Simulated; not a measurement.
Input and output for TlF: DFT, PBEsol, PAW with the program's default frozen-core files, scalar-relativistic. This run: volume at 0.85 of the series' base cell.

The base volume is that of a database entry, with shape and atoms relaxed on PAW files at held volume, so it needn't be at zero pressure; the structure needn't be the stable phase, at rest or compressed.

Command: `dft run input.yaml --threads 1 --pin off --max-ram 2048MiB --backend cpu --events-out ev --progress --plain --runs-dir out` It took 3.7 s on 1 thread of INTEL(R) XEON(R) PLATINUM 8581C CPU @ 2.10GHz (Emerald Rapids) (shared host), peak memory 0.45 GiB.

```yaml
crystal:
  lattice:
    - [-1.8802604596, 1.8802604596, 2.6614931384]
    - [1.8802604596, -1.8802604596, 2.6614931384]
    - [1.8802604596, 1.8802604596, -2.6614931384]
  atoms:
    - { symbol: Tl, position: [0.0, 0.0, 0.0] }
    - { symbol: F, position: [0.5, 0.5, 0.0] }
kpoints:
  mp_grid: { grid: [10, 10, 10] }
  band_path:
    path:
      - [0.0, 0.0, 0.0]
      - [0.0, 0.0, 0.5]
      - [0.25, 0.25, 0.25]
      - [0.0, 0.5, 0.0]
      - [0.0, 0.0, 0.0]
      - [0.5, 0.5, -0.5]
      - [0.374774355, 0.625225645, -0.374774355]
      - [-0.374774355, 0.374774355, 0.374774355]
      - [0.0, 0.0, 0.0]
    npoints: 6
scf:
  occupations: { method: fermi_dirac, width: 0.03 }
hamiltonian:
  xc: pbesol
  pseudopotentials: { kind: paw }
output:
  forces: true
  stress: true
  eigenvalues: true
  efg: { contact_densities: true }
  populations: true
```

Output:

```
Tl: output.efg is read without spin–orbit coupling, which moves field gradients at and beside such atoms by some per cent and up to a factor of two; PAW files take it under magnetization.noncollinear and magnetization.spin_orbit
Engine: dft
Pseudopotentials: kind: paw
Pseudopotential: Tl, paw, valence charge 13, recommended cutoff 420 eV (normal), Tl.paw
Pseudopotential: F, paw, valence charge 7, recommended cutoff 420 eV (normal), F.paw
Functional definition: PBEsol
  exchange = pbesol_x
  correlation = pbesol_c
Crystal: 2 atoms, lattice volume = 37.638 Å³
Basis set: ecut = 420 eV, 725 PW (Γ), exchange–correlation on 54×54×54 points (8 copies of the dense FFT grid, shifted against one another)
Bands: 14, of which v1, the nominal top of the filled ones, is band 10 counted from 1 (9 counted from 0)
Symmetry: 16 space group operations
Space group: I4/mmm (ITA 139), of the structure as read, at distance tolerance 3.4e-5 Å
k-points: 102 of 1000
Non-local potential: Tl, projectors of the file, l = 0: 2, l = 1: 2, l = 2: 2, l = 3: 1
Non-local potential: F, projectors of the file, l = 0: 2, l = 1: 2, l = 2: 1
PAW form: soft (Blöchl's): semilocal exchange-correlation on the pseudo side does not see the compensation charge
PAW frozen core: Tl, regenerated for the run's functional, and the local potential with it (the file was generated under x = pbe(κ = 0.804, μ = 0.2195149727645171), c = pbe(β = 0.06672455060314922))
PAW frozen core: F, regenerated for the run's functional, and the local potential with it (the file was generated under x = pbe(κ = 0.804, μ = 0.2195149727645171), c = pbe(β = 0.06672455060314922))
PAW one-centre angular grid: Tl, 590 points (default); XC on 64 Gauss nodes
PAW one-centre angular grid: F, 110 points (default); XC on 64 Gauss nodes
Initial density: superposition of atomic densities (neutral atoms: chi_scale 0, normalization atom), corrected by the library's trained network
Initial wavefunctions: pseudopotential atomic-orbital guess
Functional: x = pbesol(κ = 0.804, μ = 0.12345679012345678), c = pbesol(β = 0.046)
SCF iter   1: F=—  HF=-12096.484240 eV  |F-HF|=—  |Δ(HF+E_count)|=         —  Δρ=1.29e-2  dr2=4.44e-2  ethr=1.77e-3  ⟨swp⟩=6.0  Hψ=7746  notcnv=0
preconditioner: auto → none  [insulator: Δε(μ)=1.235 eV  Ē_g=15.797 eV  σ=0.030 eV  W_gap=1.00  n_scr=14 (ndim 8)  ℏωp=27.1 eV  f_vac=0.011  D(μ)=0.00/eV (n_scr^D=0)  ε∞_Penn≈3.9]
SCF iter   2: F=—  HF=-12096.478184 eV  |F-HF|=—  |Δ(HF+E_count)|=   6.06e-3  Δρ=9.82e-3  dr2=2.47e-2  ethr=2.22e-4  ⟨swp⟩=2.0  Hψ=3659  notcnv=0
SCF iter   3: F=—  HF=-12096.471793 eV  |F-HF|=—  |Δ(HF+E_count)|=   6.39e-3  Δρ=8.47e-4  dr2=2.07e-4  ethr=1.23e-4  ⟨swp⟩=2.0  Hψ=2736  notcnv=0
SCF iter   4: F=—  HF=-12096.471790 eV  |F-HF|=—  |Δ(HF+E_count)|=   2.40e-6  Δρ=3.47e-4  dr2=2.28e-5  ethr=1.04e-6  ⟨swp⟩=2.1  Hψ=2702  notcnv=0
SCF iter   5: F=—  HF=-12096.471799 eV  |F-HF|=—  |Δ(HF+E_count)|=   9.04e-6  Δρ=1.65e-5  dr2=6.28e-8  ethr=1.14e-7  ⟨swp⟩=2.0  Hψ=1954  notcnv=0
SCF iter   6: F=-12096.471799 eV  HF=-12096.471799 eV  |F-HF|=2.35e-9  |Δ(HF+E_count)|=   8.40e-8  Δρ=4.53e-6  dr2=3.04e-9  ethr=3.14e-10  ⟨swp⟩=2.0  Hψ=5152  notcnv=0
SCF 1 converged in 6 iterations: F = -12096.471799 eV  dr2 = 3.04e-9
  greatest PAW one-centre occupation: 0.970 electrons in one spin orbital (limit 2), on the Tl atom at site 0 (counted from 0), in its partial waves of l = 2
NSCF: frozen V_eff on 49 k-points
SCF converged after 6 iterations
Free energy (F): -12096.471799 eV
Harris-Foulkes:  -12096.471799 eV  (|F-HF|=2.35e-9)
Internal energy: -12096.471799 eV  (E = F + TS)
E sigma→0 (E₀):  -12096.471799 eV
Fermi energy:    8.177941 eV
--- Per-component energies (eV) ---
  E_band       = -18.862132
  E_kinetic    = 539.082487
  E_local      = -1410.803346  (includes V_loc(G=0)·N_el)
  E_nonlocal   = 393.988086
  E_hartree    = 519.701532
  E_xc         = -308.718777
  E_vxc        = -244.968100  (∫ρ·V_xc dr)
  E_paw        = -10208.653143  (= ΣΔE_a)
  E_vpaw       = -335.565225  (= ΣTr[D̂ρ^β])
  E_aug_tail   = 0.002058  (compensation charges beyond the density's cutoff)
  E_ewald      = -1621.151404
  E_core_change = 0.080708  (= ΣΔE_core)
  E_smearing   = -0.000000  (= −TS)
  E_closure    = 0.000000  (closes the sum)
  Σ components = -12096.471799   (vs F -12096.471799, Δ=0.00e0)
--- Forces (eV/Å), atoms counted from 1 ---
  atom   1  Tl     0.00000000     0.00000000     0.00000000
  atom   2  F      0.00000000    -0.00000000     0.00000000
  max |Σ_I F_I| component: 3.21e-30 eV/Å
--- Stress (GPa, compression-positive) ---
        5.965128       0.000000       0.000000
        0.000000       5.965128       0.000000
        0.000000       0.000000       5.886047
  P = ⅓ Tr σ = 5.9388 GPa (59.388 kbar)
--- PAW observables at the nuclei: V_zz in 10²¹ V/m², potentials from the cell's mean, atoms counted from 1 ---
  atom   1  Tl V_zz =    +0.135716   η = 0.0000   by run symmetry: allowed
            electrostatic potential = -17133.543137 V   contact ρ = 15264892.900702 e/Å³
  atom   2  F  V_zz =    +0.000454   η = 0.0000   by run symmetry: allowed
            electrostatic potential = -742.714461 V   contact ρ = 3112.117908 e/Å³
--- Band table (eV; the first three rows and the last of 102) ---
  k-point 0: bands = ["-14.4346", "-2.3115", "-2.3109", "-2.3109", "-2.1547", "-2.1533", "1.8789", "4.0261", "4.0261", "4.0290", "18.1490", "18.1634", "18.1634", "19.3237"]
  k-point 1: bands = ["-14.4194", "-2.3271", "-2.2878", "-2.2873", "-2.2041", "-2.1429", "1.7550", "4.0020", "4.0051", "4.4863", "16.5846", "17.3116", "17.3223", "18.4872"]
  k-point 2: bands = ["-14.3841", "-2.3694", "-2.2828", "-2.2208", "-2.2208", "-2.1129", "1.6927", "3.9233", "3.9267", "5.3383", "14.0231", "16.1656", "16.1740", "17.4889"]
  k-point 101: bands = ["-14.3241", "-2.4792", "-2.1059", "-2.0333", "-2.0091", "-2.0091", "2.6718", "3.6017", "3.6017", "4.8724", "11.1686", "14.8095", "14.8095", "16.2314"]
--- Löwdin populations: 2 sites ---
  site symbol       q [e]
     0     Tl     12.5056
     1      F      7.4612
  spilling = 0.001659 (of n_electrons = 20.000000)
```

populations.tsv:

```
# site	symbol	l	j	q
# orbitals = lowdin
# n_electrons = 20.000000
# spilling = 0.001659
0	Tl	0_6S	-	1.723402
0	Tl	1_6P	-	0.797726
0	Tl	2_5D	-	9.984509
1	F	0_2S	-	1.909340
1	F	1_2P	-	5.551851
```

Next run (shape and atoms relaxed at 0.7 of the base cell's volume), as changes to the input before:

```diff
   lattice:
-    - [-1.8802604596, 1.8802604596, 2.6614931384]
-    - [1.8802604596, -1.8802604596, 2.6614931384]
-    - [1.8802604596, 1.8802604596, -2.6614931384]
+    - [-1.6887934113, 1.6887934113, 2.7169862453]
+    - [1.6887934113, -1.6887934113, 2.7169862453]
+    - [1.6887934113, 1.6887934113, -2.7169862453]
   atoms:
   mp_grid: { grid: [10, 10, 10] }
-  band_path:
-    path:
-      - [0.0, 0.0, 0.0]
-      - [0.0, 0.0, 0.5]
-      - [0.25, 0.25, 0.25]
-      - [0.0, 0.5, 0.0]
-      - [0.0, 0.0, 0.0]
-      - [0.5, 0.5, -0.5]
-      - [0.374774355, 0.625225645, -0.374774355]
-      - [-0.374774355, 0.374774355, 0.374774355]
-      - [0.0, 0.0, 0.0]
-    npoints: 6
 scf:
   stress: true
-  eigenvalues: true
-  efg: { contact_densities: true }
-  populations: true
+relax:
+  f_tol: 0.01
+  max_steps: 30
+  cell: { stress_tol: 0.23, fix: [volume] }
```

Results part of the output:

```
basis re-selected at this cell: Δ(F+E_penalty+E_count) = +1.459e-5 eV, ΔP = -0.000 GPa vs the last step (what re-selecting the basis moved, of the pressure what is left beyond the Pulay correction that the steps carried, after the strain that the cell walked since its last selection, with what the two solves' SCF thresholds leave and, on support functions, any second-order correction that the steps lacked; it is no measure of the basis error at this ecutwfc). This SCF's stress stands 2.40e-2 GPa from its target on what of the cell is left free (relax.cell.stress_tol is 2.30e-1 GPa) and its largest allowed force component is 1.65e-28 eV/Å (relax.f_tol is 1.00e-2 eV/Å): within both
SCF converged after 7 iterations
Free energy (F): -12095.874397 eV
Harris-Foulkes:  -12095.874397 eV  (|F-HF|=1.82e-12)
Internal energy: -12095.874395 eV  (E = F + TS)
E sigma→0 (E₀):  -12095.874396 eV
Entropy (-TS):   -0.000002 eV (-0.001 meV/atom)
Fermi energy:    11.311830 eV
--- Per-component energies (eV) ---
  E_band       = 32.020520
  E_kinetic    = 544.133119
  E_local      = -1247.752114  (includes V_loc(G=0)·N_el)
  E_nonlocal   = 394.634416
  E_hartree    = 462.387535
  E_xc         = -310.649953
  E_vxc        = -247.577014  (∫ρ·V_xc dr)
  E_paw        = -10209.170058  (= ΣΔE_a)
  E_vpaw       = -336.195024  (= ΣTr[D̂ρ^β])
  E_aug_tail   = 0.002069  (compensation charges beyond the density's cutoff)
  E_ewald      = -1729.540115
  E_core_change = 0.080708  (= ΣΔE_core)
  E_smearing   = -0.000002  (= −TS)
  E_closure    = -0.000000  (closes the sum)
  Σ components = -12095.874397   (vs F -12095.874397, Δ=0.00e0)
--- Forces (eV/Å), atoms counted from 1 ---
  atom   1  Tl     0.00000000     0.00000000    -0.00000000
  atom   2  F     -0.00000000     0.00000000    -0.00000000
  max |Σ_I F_I| component: 2.99e-28 eV/Å
--- Stress (GPa, compression-positive) ---
       26.262670       0.000000      -0.000000
        0.000000      26.262670       0.000000
       -0.000000       0.000000      26.226728
  P = ⅓ Tr σ = 26.2507 GPa (262.507 kbar)
--- Relaxed structure (5 steps of the walk, 5 accepted, 2 SCFs on fresh bases) ---
  F+E_penalty+E_count = -12095.87439747 eV   max|allowed force component| = 1.649e-28 eV/Å   (the final SCF, on the basis selected at the relaxed cell)
  cell:  # Å, volume = 30.9956 Å³
    - [-1.7628627467861269, 1.7628627467861269, 2.4934662323168877]
    - [1.7628627467861269, -1.7628627467861269, 2.4934662323168877]
    - [1.7628627467861269, 1.7628627467861269, -2.4934662323168877]
  atoms:
    - { symbol: Tl, position: [-2.826482013005618e-34, 2.9821316505180168e-33, 3.266561754517838e-33] }
    - { symbol: F, position: [0.5000000000000001, 0.5000000000000001, -3.160254773079473e-33] }
```

Next run (volume at 0.7 of the series' base cell), as changes to the input before:

```diff
   lattice:
-    - [-1.6887934113, 1.6887934113, 2.7169862453]
-    - [1.6887934113, -1.6887934113, 2.7169862453]
-    - [1.6887934113, 1.6887934113, -2.7169862453]
+    - [-1.7628627468, 1.7628627468, 2.4934662323]
+    - [1.7628627468, -1.7628627468, 2.4934662323]
+    - [1.7628627468, 1.7628627468, -2.4934662323]
   atoms:
   mp_grid: { grid: [10, 10, 10] }
+  band_path:
+    path:
+      - [0.0, 0.0, 0.0]
+      - [0.0, 0.0, 0.5]
+      - [0.25, 0.25, 0.25]
+      - [0.0, 0.5, 0.0]
+      - [0.0, 0.0, 0.0]
+      - [0.5, 0.5, -0.5]
+      - [0.3749597152, 0.6250402848, -0.3749597152]
+      - [-0.3749597152, 0.3749597152, 0.3749597152]
+      - [0.0, 0.0, 0.0]
+    npoints: 6
 scf:
   stress: true
-relax:
-  f_tol: 0.01
-  max_steps: 30
-  cell: { stress_tol: 0.23, fix: [volume] }
+  eigenvalues: true
+  efg: { contact_densities: true }
+  populations: true
```

Results part of the output:

```
SCF 1 converged in 6 iterations: F = -12095.874397 eV  dr2 = 4.37e-10
  greatest PAW one-centre occupation: 0.972 electrons in one spin orbital (limit 2), on the Tl atom at site 0 (counted from 0), in its partial waves of l = 2
NSCF: frozen V_eff on 49 k-points
SCF converged after 6 iterations
Free energy (F): -12095.874397 eV
Harris-Foulkes:  -12095.874397 eV  (|F-HF|=2.95e-10)
Internal energy: -12095.874395 eV  (E = F + TS)
E sigma→0 (E₀):  -12095.874396 eV
Entropy (-TS):   -0.000002 eV (-0.001 meV/atom)
Fermi energy:    11.311825 eV
--- Per-component energies (eV) ---
  E_band       = 32.020129
  E_kinetic    = 544.133247
  E_local      = -1247.752633  (includes V_loc(G=0)·N_el)
  E_nonlocal   = 394.634604
  E_hartree    = 462.387880
  E_xc         = -310.649973
  E_vxc        = -247.577029  (∫ρ·V_xc dr)
  E_paw        = -10209.170181  (= ΣΔE_a)
  E_vpaw       = -336.195172  (= ΣTr[D̂ρ^β])
  E_aug_tail   = 0.002069  (compensation charges beyond the density's cutoff)
  E_ewald      = -1729.540115
  E_core_change = 0.080708  (= ΣΔE_core)
  E_smearing   = -0.000002  (= −TS)
  E_closure    = 0.000000  (closes the sum)
  Σ components = -12095.874397   (vs F -12095.874397, Δ=0.00e0)
--- Forces (eV/Å), atoms counted from 1 ---
  atom   1  Tl    -0.00000000     0.00000000    -0.00000000
  atom   2  F      0.00000000     0.00000000     0.00000000
  max |Σ_I F_I| component: 1.74e-29 eV/Å
--- Stress (GPa, compression-positive) ---
       26.262729       0.000000       0.000000
        0.000000      26.262729       0.000000
        0.000000       0.000000      26.226788
  P = ⅓ Tr σ = 26.2507 GPa (262.507 kbar)
--- PAW observables at the nuclei: V_zz in 10²¹ V/m², potentials from the cell's mean, atoms counted from 1 ---
  atom   1  Tl V_zz =    +0.030931   η = 0.0000   by run symmetry: allowed
            electrostatic potential = -17137.472095 V   contact ρ = 15264910.839378 e/Å³
  atom   2  F  V_zz =    +0.000791   η = 0.0000   by run symmetry: allowed
            electrostatic potential = -746.060662 V   contact ρ = 3113.043453 e/Å³
--- Band table (eV; the first three rows and the last of 102) ---
  k-point 0: bands = ["-12.6032", "0.4724", "0.4726", "0.4726", "0.7125", "0.7128", "4.3784", "6.0599", "6.0599", "6.0605", "22.3108", "23.1221", "23.1255", "23.1255"]
  k-point 1: bands = ["-12.5736", "0.4426", "0.5082", "0.5084", "0.5944", "0.7318", "4.0670", "6.0401", "6.0407", "6.8458", "21.1938", "21.6930", "21.8133", "21.8156"]
  k-point 2: bands = ["-12.5058", "0.3645", "0.4074", "0.6136", "0.6137", "0.7826", "3.8637", "5.9573", "5.9580", "8.1327", "18.0475", "20.3444", "20.3462", "20.8167"]
  k-point 101: bands = ["-12.3991", "0.1642", "0.8649", "0.9176", "0.9932", "0.9932", "4.2824", "5.5037", "5.5037", "8.1987", "14.3769", "18.7569", "18.7569", "19.6863"]
--- Löwdin populations: 2 sites ---
  site symbol       q [e]
     0     Tl     12.5340
     1      F      7.4278
  spilling = 0.001913 (of n_electrons = 20.000000)
```

Next run (shape and atoms relaxed at 0.6 of the base cell's volume), as changes to the input before:

```diff
   lattice:
-    - [-1.7628627468, 1.7628627468, 2.4934662323]
-    - [1.7628627468, -1.7628627468, 2.4934662323]
-    - [1.7628627468, 1.7628627468, -2.4934662323]
+    - [-1.6042089294, 1.6042089294, 2.5809039558]
+    - [1.6042089294, -1.6042089294, 2.5809039558]
+    - [1.6042089294, 1.6042089294, -2.5809039558]
   atoms:
   mp_grid: { grid: [10, 10, 10] }
-  band_path:
-    path:
-      - [0.0, 0.0, 0.0]
-      - [0.0, 0.0, 0.5]
-      - [0.25, 0.25, 0.25]
-      - [0.0, 0.5, 0.0]
-      - [0.0, 0.0, 0.0]
-      - [0.5, 0.5, -0.5]
-      - [0.3749597152, 0.6250402848, -0.3749597152]
-      - [-0.3749597152, 0.3749597152, 0.3749597152]
-      - [0.0, 0.0, 0.0]
-    npoints: 6
 scf:
   stress: true
-  eigenvalues: true
-  efg: { contact_densities: true }
-  populations: true
+relax:
+  f_tol: 0.01
+  max_steps: 30
+  cell: { stress_tol: 0.37, fix: [volume] }
```

Results part of the output:

```
basis re-selected at this cell: Δ(F+E_penalty+E_count) = -2.662e-5 eV, ΔP = +0.000 GPa vs the last step (what re-selecting the basis moved, of the pressure what is left beyond the Pulay correction that the steps carried, after the strain that the cell walked since its last selection, with what the two solves' SCF thresholds leave and, on support functions, any second-order correction that the steps lacked; it is no measure of the basis error at this ecutwfc). This SCF's stress stands 2.02e-2 GPa from its target on what of the cell is left free (relax.cell.stress_tol is 3.70e-1 GPa) and its largest allowed force component is 1.03e-29 eV/Å (relax.f_tol is 1.00e-2 eV/Å): within both
SCF converged after 7 iterations
Free energy (F): -12094.766249 eV
Harris-Foulkes:  -12094.766249 eV  (|F-HF|=3.64e-12)
Internal energy: -12094.766234 eV  (E = F + TS)
E sigma→0 (E₀):  -12094.766242 eV
Entropy (-TS):   -0.000015 eV (-0.008 meV/atom)
Fermi energy:    14.357436 eV
--- Per-component energies (eV) ---
  E_band       = 79.284823
  E_kinetic    = 549.949300
  E_local      = -1115.287183  (includes V_loc(G=0)·N_el)
  E_nonlocal   = 395.539660
  E_hartree    = 418.247469
  E_xc         = -312.552504
  E_vxc        = -250.134159  (∫ρ·V_xc dr)
  E_paw        = -10210.012830  (= ΣΔE_a)
  E_vpaw       = -337.279776  (= ΣTr[D̂ρ^β])
  E_aug_tail   = 0.002042  (compensation charges beyond the density's cutoff)
  E_ewald      = -1820.732895
  E_core_change = 0.080708  (= ΣΔE_core)
  E_smearing   = -0.000015  (= −TS)
  E_closure    = -0.000000  (closes the sum)
  Σ components = -12094.766249   (vs F -12094.766249, Δ=0.00e0)
--- Forces (eV/Å), atoms counted from 1 ---
  atom   1  Tl     0.00000000     0.00000000    -0.00000000
  atom   2  F     -0.00000000    -0.00000000    -0.00000000
  max |Σ_I F_I| component: 3.00e-29 eV/Å
--- Stress (GPa, compression-positive) ---
       57.743811       0.000000       0.000000
        0.000000      57.743811      -0.000000
        0.000000       0.000000      57.713563
  P = ⅓ Tr σ = 57.7337 GPa (577.337 kbar)
--- Relaxed structure (5 steps of the walk, 5 accepted, 2 SCFs on fresh bases) ---
  F+E_penalty+E_count = -12094.76624918 eV   max|allowed force component| = 1.026e-29 eV/Å   (the final SCF, on the basis selected at the relaxed cell)
  cell:  # Å, volume = 26.5677 Å³
    - [-1.6746169785820084, 1.6746169785820084, 2.3684418251420825]
    - [1.6746169785820084, -1.6746169785820084, 2.3684418251420825]
    - [1.6746169785820084, 1.6746169785820084, -2.3684418251420825]
  atoms:
    - { symbol: Tl, position: [-3.1930027429928997e-48, -3.751712738856197e-36, -3.751712738853027e-36] }
    - { symbol: F, position: [0.5000000000000001, 0.5000000000000001, 4.7271857540190717e-35] }
```

Spin–orbit coupling is left out, which matters for the heavy atoms. The PAW files were made under PBE.
